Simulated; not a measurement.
Crystal: CaSi2.

```
CELL_PARAMETERS angstrom
1.91913 1.10801 5.27851
-1.91913 1.10801 5.27851
0.00000 -2.21602 5.27851
ATOMIC_POSITIONS crystal
Ca 0.00000 0.00000 0.00000
Si 0.19684 0.19684 0.19684
Si 0.80316 0.80316 0.80316
```

The cell is a database's computed one.

```yaml
Program: an electronic-structure code
Task: relaxation of cell and atoms
Functional: PBEsol
Dispersion: D3(BJ)
Potentials_or_basis: built-in PAW
Cutoff: "420 eV (not typed: the program's choice for these potentials)"
k_mesh: 8 × 8 × 8
Occupations: fermi-dirac, width 0.05 eV
Spin: no spin polarisation
```

At the start: volume 22.45 Å³/atom.

Q: How do energy, volume and symmetry change on relaxing?

A: It ends after 7 steps and the volume is 21.13 Å³/atom (-5.9 %); space group R-3m (No. 166, to 0.05 Å).

The path:
```csv
step,energy change (eV),largest force (eV/Å),volume (Å³)
1,0.0000,0.0768,67.35
2,-0.0443,0.2435,62.60
3,-0.0501,0.0399,63.53
4,-0.0503,0.0080,63.42
5,-0.0500,0.0078,63.42
6,-0.0500,0.0001,63.38
7,-0.0500,0.0001,63.38
```

Final structure:
```
Ca Si
1.0
     1.88447    1.08800    5.15169
    -1.88447    1.08800    5.15169
     0.00000   -2.17600    5.15169
Ca Si
1 2
Direct
  0.00000 0.00000 0.00000
  0.19816 0.19816 0.19816
  0.80184 0.80184 0.80184
```

Caveat: the plane-wave basis is chosen anew once the cell has moved, so the energies of steps on either side of that aren't comparable; the PAW data sets come from PBE, with cores solved anew for the run's functional, which leaves a small shift of forces and pressure.

Cost: the PBEsol+D3(BJ) cell relaxation behind this (3 atoms in its input) took 9.6 s of wall time on 2 threads of Arm Neoverse V1, with a peak memory of 0.38 GiB. The command was `dft run input.yaml --threads 2 --pin off --max-ram 5632MiB --backend cpu --events-out ev --progress --plain --runs-dir out`. The host was shared with other jobs. The program was a development build.
